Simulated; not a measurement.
The system is LaP2Ru2.

```
La Ru P
1.0
    -2.01271    2.01271    5.47562
     2.01271   -2.01271    5.47562
     2.01271    2.01271   -5.47562
La Ru P
1 2 2
Cartesian
  0.0000 0.0000 0.0000
  2.0127 0.0000 2.7378
  0.0000 2.0127 2.7378
  0.0000 0.0000 3.8867
  0.0000 0.0000 7.0645
```

The cell is a database's computed one.

* Program: an electronic-structure code
* Task: relaxation of cell and atoms
* Functional: PBEsol
* Dispersion: D4
* Potentials or basis: built-in PAW
* Cutoff: 420 eV (not typed: the program's choice for these potentials)
* k mesh: 9 × 9 × 9
* Occupations: fermi-dirac, width 0.05 eV
* Spin: no spin polarisation

At the start: volume 17.75 Å³/atom.

Where does the relaxation end?

It ends after 7 steps and the volume is 16.62 Å³/atom (-6.3 %); space group I4/mmm (No. 139, to 0.05 Å).

The path:
```csv
step,energy change (eV),largest force (eV/Å),volume (Å³)
1,0.0000,0.1583,88.73
2,-0.0584,0.2097,81.18
3,-0.1084,0.0282,83.70
4,-0.1106,0.0587,83.44
5,-0.1119,0.0418,83.12
6,-0.1120,0.0039,83.10
7,-0.1110,0.0040,83.10
```

Final structure:
```
CELL_PARAMETERS angstrom
-2.00525 2.00525 5.16633
2.00525 -2.00525 5.16633
2.00525 2.00525 -5.16633
ATOMIC_POSITIONS crystal
La 0.00000 0.00000 0.00000
Ru 0.25000 0.75000 0.50000
Ru 0.75000 0.25000 0.50000
P 0.36220 0.36220 0.00000
P 0.63780 0.63780 0.00000
```

Caveat: the plane-wave basis is chosen anew once the cell has moved, so the energies of steps on either side of that aren't comparable; pairwise dispersion overbinds metals, which lowers pressure and volume; the PAW data sets come from PBE, with cores solved anew for the run's functional, which leaves a small shift of forces and pressure.

Run time: a run of the PBEsol+D4 cell relaxation behind this (5 atoms in its input) needed 77 s of wall time on one thread of Intel Xeon at 2.3 GHz, with a peak memory of 0.52 GiB. Launch command: `dft run input.yaml --threads 1 --pin off --max-ram 3584MiB --backend cpu --events-out ev --progress --plain --runs-dir out`. The host was shared with other jobs. The program was a development build.
